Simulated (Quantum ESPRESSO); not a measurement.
Crystal: TiPbO3.

```
Pb Ti O
1.0
     3.96905    0.00000    0.00000
     0.00000    3.96905    0.00000
     0.00000    0.00000    3.96905
Pb Ti O
1 1 3
Cartesian
  0.0000 0.0000 0.0000
  1.9845 1.9845 1.9845
  0.0000 1.9845 1.9845
  1.9845 1.9845 0.0000
  1.9845 0.0000 1.9845
```

Measurements of this composition are mostly on another form, of space group No. 99.

Base run:

```yaml
Program: Quantum ESPRESSO 7.5
Functional: PBE
Potentials_or_basis: PseudoDojo 0.4 FR PBE standard
Cutoff: 1143 eV
Density_cutoff: 4572 eV
k_mesh: 6 × 6 × 6, shifted
Occupations: fermi-dirac, width 0.05 eV
Spin: spin-orbit coupling, no magnetisation
```

Its results: pressure -0.5 GPa; electronic dielectric tensor (diagonal) 8.73.

Q: The run is repeated on the same cell with these changes: functional from PBE to PBEsol; potentials or basis from PseudoDojo 0.4 FR PBE standard to PseudoDojo 0.4 FR PBEsol standard. What comes out?

A: Pressure -6.8 GPa; electronic dielectric tensor (diagonal) 8.91.

Caveats: the cell is more than 3 GPa from zero pressure, which shifts response properties (some runs).

Run times: of two timed runs behind this (inputs of 5 atoms), the shorter took 22 min of wall time and the longer 33 min, on one thread of Arm Neoverse V1 or Arm Neoverse V2. The hosts were shared with other jobs, which can slow a run.
